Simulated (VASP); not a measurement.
Write the native input for VASP 6.6.1 that does the following.

```
Task                   : single point
Functional             : LDA
Potentials or basis    : VASP PAW LDA potentials, release 64 (Tl_d, Br)
Cutoff                 : 520 eV
k mesh                 : 8 × 8 × 8
Occupations            : gaussian, width 0.02 eV
Spin                   : no spin polarisation
Dipole correction      : no
Further INCAR settings : ALGO = Normal; EDIFF = 1e-07; NBANDS = 17
```

The structure of TlBr lies in POSCAR:

```
TlBr
1.0
    0.0000000000      3.2120505860      3.2120505860
    3.2120505860      0.0000000000      3.2120505860
    3.2120505860      3.2120505860      0.0000000000
Tl Br
1 1
Direct
    0.0000000000      0.0000000000      0.0000000000
    0.5000000000      0.5000000000      0.5000000000
```

The cell comes from a database or a generator and needn't be the stable form of this composition.

One way to write it, as run:

INCAR

```
  PREC = Accurate
  ENCUT = 520
  EDIFF = 1E-7
  ISMEAR = 0
  SIGMA = 0.02
  LREAL = F
  LASPH = T
  NELM = 80
  ALGO = Normal
  ISIF = 2
  LWAVE = F
  LCHARG = F
  GGA = CA
  NBANDS = 17
```

KPOINTS

```
regular mesh
0
Gamma
  8 8 8
```

Potentials or basis: VASP PAW LDA potentials, release 64 (Tl_d, Br).

The run is started by

```console
$ cat potpaw_LDA.64/Tl_d/POTCAR potpaw_LDA.64/Br/POTCAR > POTCAR
$ mpirun -np 1 vasp_std > vasp.out
```

Results of the run:

```json
{"Pressure": "0.0 GPa", "Band gap on the k mesh": "1.47 eV, direct"}
```

Caveat: spin-orbit coupling is left out, which as a rule narrows the gap of such compounds by several tenths of an eV.

Run time: 21 s on 1 thread of Intel(R) Xeon(R) Platinum 8488C (Sapphire Rapids) (shared host), peak memory 0.18 GiB.
